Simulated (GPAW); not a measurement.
# PrTe (Pm-3m) in GPAW: convergence with density grid spacing (A)

Aim: find how far density grid spacing (A) must go before the results for PrTe settle, at PBE. This setting moves, with any that are tied to it; all else stays.

All numbers are computed with GPAW 26.7.0; they aren't measurements. Logs are shortened: lines on timing, memory, paths and dates and some standing lists are left out, and cuts for length are marked. The log counts tension as positive stress, the text compression.

### Step 1. The crystal as given

It takes space group Pm-3m (No. 221, cubic). Conventional cell: a = 3.908 Å, b = 3.908 Å, c = 3.908 Å, α = 90.00°, β = 90.00°, γ = 90.00°. Pr (site symmetry m-3m) has 8 Te at 3.38 Å as nearest neighbours. Te (site symmetry m-3m) is surrounded by 8 Pr at 3.38 Å.

The cell comes from a database or a generator and needn't be the stable form of this composition.

### Step 2. With density grid spacing (A) 0.24

run.py reads:

```python
from ase import Atoms
from ase.dft.bandgap import bandgap
from ase.io import write
from ase.units import GPa
from gpaw import GPAW, PW

atoms = Atoms(['Pr', 'Te'],
              cell=[[3.907568, 0.0, 0.0],
                    [0.0, 3.907568, 0.0],
                    [0.0, 0.0, 3.907568]],
              scaled_positions=[[0.0, 0.0, 0.0],
                                [0.5, 0.5, 0.5]],
              pbc=True)
atoms.set_initial_magnetic_moments([2.0, 0.0])

calc = GPAW(mode=PW(800),
            h=0.24,
            xc='PBE',
            kpts={'size': (5, 5, 5), 'gamma': True},
            occupations={'name': 'fermi-dirac', 'width': 0.05},
            nbands=22,
            convergence={'density': 1e-05, 'energy': 1e-05},
            maxiter=100,
            txt='gpaw.txt')
atoms.calc = calc
energy = atoms.get_potential_energy()
forces = atoms.get_forces()
stress = atoms.get_stress()
calc.write('gs.gpw')
write('result.traj', atoms)
print(f'Energy: {energy:.6f} eV')
print('Forces (eV/A):')
print(forces.round(4))
print('Stress (GPa):', (stress / GPa).round(3))
print('Moments:', calc.get_magnetic_moments().round(3))
print('Fermi level:', round(calc.get_fermi_level(), 4), 'eV')
print(f'Gap: {bandgap(calc)[0]:.4f} eV, direct: {bandgap(calc, direct=True)[0]:.4f} eV')
```

Potentials or basis: GPAW PAW data sets (gpaw-data 1.2.1), pw.

The run is started by

```console
> OMP_NUM_THREADS=1 python run.py
```

It took 2.8 min on 1 thread of Arm Neoverse V1, shared host; peak memory 0.18 GiB.

No converged result was reached.

### Step 3. With density grid spacing (A) 0.2

Edit run.py of step 2 so:

```diff
@@ -16,3 +16,3 @@
 calc = GPAW(mode=PW(800),
-            h=0.24,
+            h=0.2,
             xc='PBE',
```

Potentials or basis: GPAW PAW data sets (gpaw-data 1.2.1), pw.

The run is started by

```console
> OMP_NUM_THREADS=1 python run.py
```

gpaw.txt:

```text
__  _  _
 | _ |_)|_||  |
 |__||  | ||/\| - 26.7.0

Input parameters:
  mode=PW(ecut=800.0),
  convergence={'density': 1e-05, 'energy': 1e-05},
  h=0.2,
  kpts=MonkhorstPack(size=(5, 5, 5), gamma=True),
  maxiter=100,
  nbands=22,
  occupations=Occupations(name='fermi-dirac', width=0.05),
  xc=XC(name='PBE')

Diagonalizing LCAO Hamiltonian
Converting LCAO to pw mode
   .---------.
  /|         |
 * |         |
 | |   Te    |
 | |         |
 | .---------.
 |/         /
 Pr--------*

Atoms  # Å, Bohr magnetons
|   | symbol |        x |        y |        z |    initial magnetic moments |
|---|--------|----------|----------|----------|-----------------------------|
| 0 |     Pr | 0.000000 | 0.000000 | 0.000000 | ( 0.0000,  0.0000,  2.0000) |
| 1 |     Te | 1.953784 | 1.953784 | 1.953784 | ( 0.0000,  0.0000,  0.0000) |

Unit cell  # Å
| periodic |        x |        y |        z |  lengths |    angles |
|----------|----------|----------|----------|----------|-----------|
|      yes | 3.907568 | 0.000000 | 0.000000 | 3.907568 | 90.000000 |
|      yes | 0.000000 | 3.907568 | 0.000000 | 3.907568 | 90.000000 |
|      yes | 0.000000 | 0.000000 | 3.907568 | 3.907568 | 90.000000 |

Number of symmetries: 48
Symmetry operations  # r_c * U_cc + t_c -> r_c
|    | kind |            matrix            |
|----|------|------------------------------|
|  0 |  E   |  1, 0, 0,  0, 1, 0,  0, 0, 1 |
|  1 |  σ   |  1, 0, 0,  0, 1, 0,  0, 0,-1 |
|  2 |  σ   |  1, 0, 0,  0, 0, 1,  0, 1, 0 |
|  3 |  C4  |  1, 0, 0,  0, 0, 1,  0,-1, 0 |
|  4 |  C4  |  1, 0, 0,  0, 0,-1,  0, 1, 0 |
|  5 |  σ   |  1, 0, 0,  0, 0,-1,  0,-1, 0 |
|  6 |  σ   |  1, 0, 0,  0,-1, 0,  0, 0, 1 |
|  7 |  C2  |  1, 0, 0,  0,-1, 0,  0, 0,-1 |
|  8 |  σ   |  0, 1, 0,  1, 0, 0,  0, 0, 1 |
|  9 |  C2  |  0, 1, 0,  1, 0, 0,  0, 0,-1 |
| 10 |  C3  |  0, 1, 0,  0, 0, 1,  1, 0, 0 |
| 11 |  S6  |  0, 1, 0,  0, 0, 1, -1, 0, 0 |
| 12 |  S6  |  0, 1, 0,  0, 0,-1,  1, 0, 0 |
| 13 |  C3  |  0, 1, 0,  0, 0,-1, -1, 0, 0 |
| 14 |  C4  |  0, 1, 0, -1, 0, 0,  0, 0, 1 |
| 15 |  S4  |  0, 1, 0, -1, 0, 0,  0, 0,-1 |
| 16 |  C3  |  0, 0, 1,  1, 0, 0,  0, 1, 0 |
| 17 |  S6  |  0, 0, 1,  1, 0, 0,  0,-1, 0 |
| 18 |  σ   |  0, 0, 1,  0, 1, 0,  1, 0, 0 |
| 19 |  C4  |  0, 0, 1,  0, 1, 0, -1, 0, 0 |
| 20 |  C2  |  0, 0, 1,  0,-1, 0,  1, 0, 0 |
| 21 |  S4  |  0, 0, 1,  0,-1, 0, -1, 0, 0 |
| 22 |  S6  |  0, 0, 1, -1, 0, 0,  0, 1, 0 |
| 23 |  C3  |  0, 0, 1, -1, 0, 0,  0,-1, 0 |
| 24 |  S6  |  0, 0,-1,  1, 0, 0,  0, 1, 0 |
| 25 |  C3  |  0, 0,-1,  1, 0, 0,  0,-1, 0 |
| 26 |  C4  |  0, 0,-1,  0, 1, 0,  1, 0, 0 |
| 27 |  σ   |  0, 0,-1,  0, 1, 0, -1, 0, 0 |
| 28 |  S4  |  0, 0,-1,  0,-1, 0,  1, 0, 0 |
| 29 |  C2  |  0, 0,-1,  0,-1, 0, -1, 0, 0 |
| 30 |  C3  |  0, 0,-1, -1, 0, 0,  0, 1, 0 |
| 31 |  S6  |  0, 0,-1, -1, 0, 0,  0,-1, 0 |
| 32 |  C4  |  0,-1, 0,  1, 0, 0,  0, 0, 1 |
| 33 |  S4  |  0,-1, 0,  1, 0, 0,  0, 0,-1 |
| 34 |  S6  |  0,-1, 0,  0, 0, 1,  1, 0, 0 |
| 35 |  C3  |  0,-1, 0,  0, 0, 1, -1, 0, 0 |
| 36 |  C3  |  0,-1, 0,  0, 0,-1,  1, 0, 0 |
| 37 |  S6  |  0,-1, 0,  0, 0,-1, -1, 0, 0 |
| 38 |  σ   |  0,-1, 0, -1, 0, 0,  0, 0, 1 |
| 39 |  C2  |  0,-1, 0, -1, 0, 0,  0, 0,-1 |
| 40 |  σ   | -1, 0, 0,  0, 1, 0,  0, 0, 1 |
| 41 |  C2  | -1, 0, 0,  0, 1, 0,  0, 0,-1 |
| 42 |  C2  | -1, 0, 0,  0, 0, 1,  0, 1, 0 |
[... 95 lines left out ...]
    |   5p |  4.000 |      -5.955 |    1.196 |
    |    s |        |      12.123 |    1.180 |
    |    p |        |      21.256 |    1.196 |
    |    d |        |       0.000 |    1.238 |

    Using partial waves for Te as LCAO basis

Reference energy: -436150.230623  # eV

eigensolver:
  PPCG
  Converge bands: occupied
  niter=2

density mixing:
  MSR1-Mixer
  Pratt-step length: 0.05
  Maximum mixing coefficient: 0.75
  Old densities: 10
  SVD Regularization: 0.005
  Good broyden scale: 1.0
  Trust region scale: 1.0
  Backstep threshold: 4.0
  History deletion threshold: 6.0
  Fourier metric: weight=20.0, sigma=0.015

occupation numbers:
  Fermi-Dirac:
    width: 0.0500  # eV

poisson solver:
  ecut: 6400.0  # eV

xc functional:
  name: PBE with 2 nearest neighbor stencil

convergence criteria:
- Maximum integral of absolute [dens]ity change: 1e-05 electrons / valence electron
- Maximum [total energy] change in last 3 cyles: 1e-05 eV / valence electron
- Maximum integral of absolute [eigenst]ate change: 4e-08 eV^2 / valence electron
maximum number of iterations: 100

SCF iterations
|iter     | |      energy | eigst |  dens |  magmom |
|---------|-|-------------|-------|-------|---------|
|iter:   1| |  -19.057010 | -0.09 |       |  +2.0026|
|iter:   2| |  -14.719817 | -1.56 | -0.47 |  +1.9166|
|iter:   3| |  -51.011003 | +0.80 | -0.53 |  +1.0292|
|iter:   4| |  -11.351336 | -0.09 | -0.02 |  +1.4720|
|iter:   5| |  -10.960424 | -1.09 | -0.73 |  +1.6865|
|iter:   6| |  -10.852044 | -2.30 | -1.13 |  +1.7632|
|iter:   7| |  -11.052241 | -2.05 | -1.08 |  +2.0524|
|iter:   8| |  -10.974896 | -1.95 | -1.14 |  +2.5613|
|iter:   9| |  -10.993817 | -2.78 | -1.36 |  +2.9663|
|iter:  10| |  -10.990537 | -3.65 | -1.80 |  +2.8566|
|iter:  11| |  -10.991197 | -3.71 | -1.95 |  +2.8475|
|iter:  12| |  -10.992475 | -4.32 | -2.36 |  +2.8811|
|iter:  13| |  -10.992992 | -4.53 | -2.48 |  +2.9152|
|iter:  14| |  -10.993111 | -5.51 | -3.30 |  +2.9170|
|iter:  15| |  -10.993117c| -7.56c| -3.81 |  +2.9168|
|iter:  16| |  -10.993117c| -7.83c| -4.54 |  +2.9167|
|iter:  17| |  -10.993117c| -8.35c| -5.17c|  +2.9166|

Converged in 17 steps
Energy contributions relative to reference atoms: (reference = -436150.230623)

Energy contributions:
  Kinetic:         -33.958395
  Coulomb:          26.502404
  Zero:              1.985092
  External:          0.000000
  Xc:               -5.462142
  Entropy:          -0.120152
  Spinorbit:         0.000000
  ----------------------------
  Free energy:     -11.053194
  Extrapolated:    -10.993117

dipole moment: (-24.368960, -24.368960, -24.368960)  # |e|*Ang

Total magnetic moment: (0.000000, 0.000000, 2.916618)

Local magnetic moments
|        x |        y |         z |
|----------|----------|-----------|
| 0.000000 | 0.000000 |  2.291297 |  # Pr   0
| 0.000000 | 0.000000 | -0.062043 |  # Te   1

Fermi level: 9.697
Eigenvalues  # (at kpt = [0.000, 0.000, 0.000])
| band index |      eig [eV] | occ [0-1] |      eig [eV] | occ [0-1] |
|------------|---------------|-----------|---------------|-----------|
|          0 |       -26.651 |     1.000 |       -25.434 |     1.000 |
|        ... |               |           |               |           |
|          2 |        -8.499 |     1.000 |        -7.491 |     1.000 |
|          3 |        -8.499 |     1.000 |        -7.491 |     1.000 |
|          4 |        -2.449 |     1.000 |        -2.430 |     1.000 |
|          5 |         8.226 |     1.000 |         8.410 |     1.000 |
|          6 |         8.226 |     1.000 |         8.410 |     1.000 |
|          7 |         8.226 |     1.000 |         8.410 |     1.000 |
[... 8 lines left out ...]
|         16 |        10.221 |     0.000 |        11.816 |     0.000 |
|         17 |        11.654 |     0.000 |        12.513 |     0.000 |
|        ... |               |           |               |           |
|         21 |        17.857 |     0.000 |        18.260 |     0.000 |

No gap
No difference between direct/indirect transitions

Forces  # eV/Ang
|       x |        y |       z |
|---------|----------|---------|
| 0.00000 |  0.00000 | 0.00000 |  # Pr   0
| 0.00000 | -0.00000 | 0.00000 |  # Te   1

Stress tensor  # eV/Ang^3
|         x |         y |        z |
|-----------|-----------|----------|
|  0.005680 | -0.000000 | 0.000000 |
| -0.000000 |  0.005680 | 0.000000 |
|  0.000000 |  0.000000 | 0.005680 |

# Writing to gs.gpw (mode='')
```

stdout:

```text
Energy: -10.993117 eV
Forces (eV/A):
[[ 0.  0.  0.]
 [ 0. -0.  0.]]
Stress (GPa): [ 0.91  0.91  0.91  0.    0.   -0.  ]
Moments: [ 2.291 -0.062]
Fermi level: 9.6969 eV
Gap: 0.0000 eV, direct: 0.0000 eV
```

Run time: 28 s. Hardware: 1 thread of Arm Neoverse V1, shared host; peak memory 0.19 GiB.

What came out:

- Free energy: -11.0532 eV
- Pressure: -0.9 GPa
- Band gap on the k mesh: none (metal or under the smearing width)
- Net moment: 2.92 μB per cell
- Site moments: Pr +2.29; Te -0.06 μB

### Step 4. With density grid spacing (A) 0.17

Edit run.py of step 3 so:

```diff
@@ -16,3 +16,3 @@
 calc = GPAW(mode=PW(800),
-            h=0.2,
+            h=0.17,
             xc='PBE',
```

The run is started by

```console
> OMP_NUM_THREADS=1 python run.py
```

Run time: 37 s. Hardware: 1 thread of Arm Neoverse V1, shared host; peak memory 0.2 GiB.

Results:

```
Free energy            : -11.0530 eV
Pressure               : -0.9 GPa
Band gap on the k mesh : none (metal or under the smearing width)
Net moment             : 2.92 μB per cell
Site moments           : Pr +2.29; Te -0.06 μB
```

### Step 5. With density grid spacing (A) 0.15

Edit run.py of step 4 so:

```diff
@@ -16,3 +16,3 @@
 calc = GPAW(mode=PW(800),
-            h=0.17,
+            h=0.15,
             xc='PBE',
```

The run is started by

```console
> OMP_NUM_THREADS=1 python run.py
```

It took 49 s on 1 thread of Arm Neoverse V1, shared host; peak memory 0.22 GiB.

The run converged. Its results:

```yaml
Free_energy: -11.0529 eV
Pressure: -0.9 GPa
Band_gap_on_the_k_mesh: none (metal or under the smearing width)
Net_moment: 2.92 μB per cell
Site_moments: Pr +2.29; Te -0.06 μB
```

### Step 6. With density grid spacing (A) 0.13

Edit run.py of step 5 so:

```diff
@@ -16,3 +16,3 @@
 calc = GPAW(mode=PW(800),
-            h=0.15,
+            h=0.13,
             xc='PBE',
```

Potentials or basis: GPAW PAW data sets (gpaw-data 1.2.1), pw.

The run is started by

```console
> OMP_NUM_THREADS=1 python run.py
```

Wall time 49 s (1 thread of Arm Neoverse V1, shared host); peak memory 0.25 GiB.

It converged, with:

- Free energy: -11.0527 eV
- Pressure: -0.9 GPa
- Band gap on the k mesh: none (metal or under the smearing width)
- Net moment: 2.92 μB per cell
- Site moments: Pr +2.29; Te -0.06 μB

### Step 7. With density grid spacing (A) 0.11

Edit run.py of step 6 so:

```diff
@@ -16,3 +16,3 @@
 calc = GPAW(mode=PW(800),
-            h=0.13,
+            h=0.11,
             xc='PBE',
```

The run is started by

```console
> OMP_NUM_THREADS=1 python run.py
```

Run time: 78 s. Hardware: 1 thread of Arm Neoverse V1, shared host; peak memory 0.28 GiB.

It converged, with:

| Property | Result |
| --- | --- |
| Free energy | -11.0527 eV |
| Pressure | -0.9 GPa |
| Band gap on the k mesh | none (metal or under the smearing width) |
| Net moment | 2.92 μB per cell |
| Site moments | Pr +2.29; Te -0.06 μB |

### Step 8. With density grid spacing (A) 0.09

Edit run.py of step 7 so:

```diff
@@ -16,3 +16,3 @@
 calc = GPAW(mode=PW(800),
-            h=0.11,
+            h=0.09,
             xc='PBE',
```

The run is started by

```console
> OMP_NUM_THREADS=1 python run.py
```

Wall time 2.4 min (1 thread of Arm Neoverse V1, shared host); peak memory 0.4 GiB.

The run converged. Its results:

```
Free energy            : -11.0527 eV
Pressure               : -0.9 GPa
Band gap on the k mesh : none (metal or under the smearing width)
Net moment             : 2.92 μB per cell
Site moments           : Pr +2.29; Te -0.06 μB
```

### Step 9. Result

```csv
density grid spacing (A),"energy less the tightest run, at zero smearing (meV/atom)",SCF cycles,CPU time (s),peak memory (GiB)
0.24,not converged,-,-,-
0.2,-0.26,17,28,0.19
0.17,-0.17,17,37,0.2
0.15,-0.10,17,49,0.22
0.13,-0.04,17,49,0.25
0.11,-0.02,17,78,0.28
0.09,0.00,17,140,0.4
```

Against the tightest run, the energy stays within 1 meV/atom from 0.2 on. The tightest run that finished is the yardstick and may itself not be fully converged.

Caveats: one-centre terms of the f shell are cut off; the magnetic or orbital state may not be the lowest; spin-orbit coupling is left out, which moves the levels of the heavy elements; without U or exact exchange the f levels are misplaced, which can close gaps and shift moments and volumes.
